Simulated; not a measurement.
# Computed properties of FeSe₂

```
CELL_PARAMETERS angstrom
4.78850 0.00000 0.00000
0.00000 5.77820 0.00000
0.00000 0.00000 3.58210
ATOMIC_POSITIONS crystal
Fe 0.00000 0.00000 0.00000
Fe 0.50000 0.50000 0.50000
Se 0.21480 0.36920 0.00000
Se 0.78520 0.63080 0.00000
Se 0.71480 0.13080 0.50000
Se 0.28520 0.86920 0.50000
```

Atoms are numbered in the order listed.

Structure: COD 9017436, as refined from experiment and not relaxed.

Methods: DFT, PBE, all-electron LAPW, scalar-relativistic; DFT, PBE, PAW with the program's default frozen-core files, scalar-relativistic.

For LAPW: a Γ-centred 6×5×8 k mesh, Fermi–Dirac smearing of 0.03 eV, basis error target 1 meV/atom, spin-polarised from start moments Fe1 3, Fe2 3 μB (the moments died away, and the run ended non-magnetic). PAW takes a cutoff of 420 eV at this cell. The runs share mesh, smearing and spin set-up. Values come from LAPW unless marked.

| Quantity | Value |
| --- | --- |
| Bader charges (from the PAW run) | Fe1 +0.52, Se3 -0.26 e |
| Smallest direct gap on the path | 0.88 eV |
| Largest force | 0.189 eV/Å on Se3 |
| Löwdin charges (with 0.55 e of the cell spilling out of the atomic basis, so their sizes and signs hang on that basis) | Fe1 0.41, Se3 -0.07 e |
| Volume per atom | 16.52 Å³ |

Q: Give the computed value. Pressure at this cell.

A: 0.86 GPa.

Q: Band gap: what does the calculation give?

A: 0.34 eV, indirect from the line Γ–X (0.5, 0, 0) to T (0, 0.5, 0.5) (so small a gap may close at points that the mesh and path miss).

Q: Stress xx, yy, zz (compression positive): what does the calculation give?

A: 1.19, 0.37, 1.01 GPa.

Cost: of two timed runs behind this (inputs of 6 atoms), the shorter needed 62 s of wall time and the longer 5.1 min, on 2 threads (processor not recorded). The program was a development build.
